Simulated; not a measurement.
## ZrS2: the effect of functional

ZrS2:

```xyz
3
Lattice="3.6160 0.0000 0.0000 -1.8080 3.1316 0.0000 0.0000 0.0000 5.9178" Properties=species:S:1:pos:R:3 pbc="T T T"
Zr    0.0000    0.0000    0.0000
S     0.0000    2.0877    1.4079
S     1.8080    1.0439    4.5099
```

The cell is a database's computed one.

The cell isn't the ideal one: volume scaled by 0.94.

Alike in all runs:

| Property | Result |
| --- | --- |
| Program | unnamed code |
| Task | single point |
| Potentials or basis | all-electron LAPW, scalar-relativistic |
| Cutoff | 209 eV (chosen from the basis error) |
| Basis error allowed | 0.002 eV/atom |
| k mesh | 8 × 8 × 5 |
| Occupations | fermi-dirac, width 0.05 eV |
| Spin | no spin polarisation |

```csv
functional,gap on the mesh (eV),pressure (GPa),largest force (eV/Å)
LDA,0.90,1.2,0.45
PBEsol,?,?,?
r2SCAN,1.32,6.6,0.78
```

Q: What does the run with functional PBEsol give?

A: gap on the mesh 0.94 eV; pressure 3.4 GPa; largest force 0.60 eV/Å.

Caveats: an odd mesh through Γ misses points on the zone boundary, where band edges often lie; this functional lacks dispersion, which binds the layers, so the pressure and a relaxed spacing across them are unreliable (some runs).

Wall-clock times with 3 atoms in the input: LDA single point, 8.3 s; PBEsol single point, 8.5 s; r2SCAN single point, 10 s. They ran on 2 threads of Arm Neoverse V1. The times give a sense of scale, and aren't a controlled comparison. The hosts were shared, so the times are rough. The program was a development build.
